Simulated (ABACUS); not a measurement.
The system is CSO.

```
CELL_PARAMETERS angstrom
2.60072 -3.62786 0.00000
2.60072 3.62786 0.00000
-0.93099 0.00000 4.14162
ATOMIC_POSITIONS crystal
S 0.31168 0.31168 0.99850
O 0.78374 0.78374 0.43643
C 0.58039 0.58039 0.24835
```

The cell comes from a database or a generator and needn't be the stable form of this composition.

| Item | Value |
| --- | --- |
| Program | ABACUS 3.10.1 |
| Task | single point |
| Functional | PBEsol |
| Potentials or basis | PseudoDojo NC SR 0.4.1 PBEsol standard |
| Cutoff | 1143 eV |
| Density cutoff | 4572 eV |
| Basis | plane waves |
| k mesh | 7 × 7 × 7 |
| Occupations | fermi-dirac, width 0.05 eV |
| Spin | no spin polarisation |

On this cell: pressure -0.7 GPa; largest force 1.077 eV/Å; band gap on the k mesh 4.90 eV, indirect (least direct gap 4.98 eV).

The same run follows on a disturbed copy (atoms moved at random, drawn with an rms of 0.05 Å):

```
S O C
1.0
     2.60072   -3.62786    0.00000
     2.60072    3.62786    0.00000
    -0.93099    0.00000    4.14162
S O C
1 1 1
Direct
  0.31278 0.30997 0.98985
  0.78950 0.78053 0.42824
  0.58796 0.58419 0.26427
```

Task: What changes?

Result: The energy moves by +82.2 meV/atom; pressure 1.6 GPa; largest force 7.903 eV/Å; band gap on the k mesh 4.54 eV, indirect (least direct gap 4.61 eV).

Forces on the atoms (eV/Å):
```
S    1.536  0.027  1.820
O    4.156 -0.045  3.663
C   -5.692  0.019 -5.483
```

Stress tensor (GPa, compression positive):
```
 4.04 -0.15  2.27
-0.15 -0.20 -0.13
 2.27 -0.13  0.83
```

Caveats: an odd mesh through Γ misses points on the zone boundary, where band edges often lie; forces of over 1 eV/Å show positions far from the minimum, so gaps and moduli don't describe the material at rest (some runs).

Of two timed runs behind this (PBEsol single point; inputs of 3 atoms), the shorter took 17 s of wall time and the longer 22 s, on 4 MPI ranks of AMD EPYC 9R45 (Zen 5). Launch command: `OMP_NUM_THREADS=1 mpirun -np 4 abacus > log`. The hosts were shared, so the times are rough.
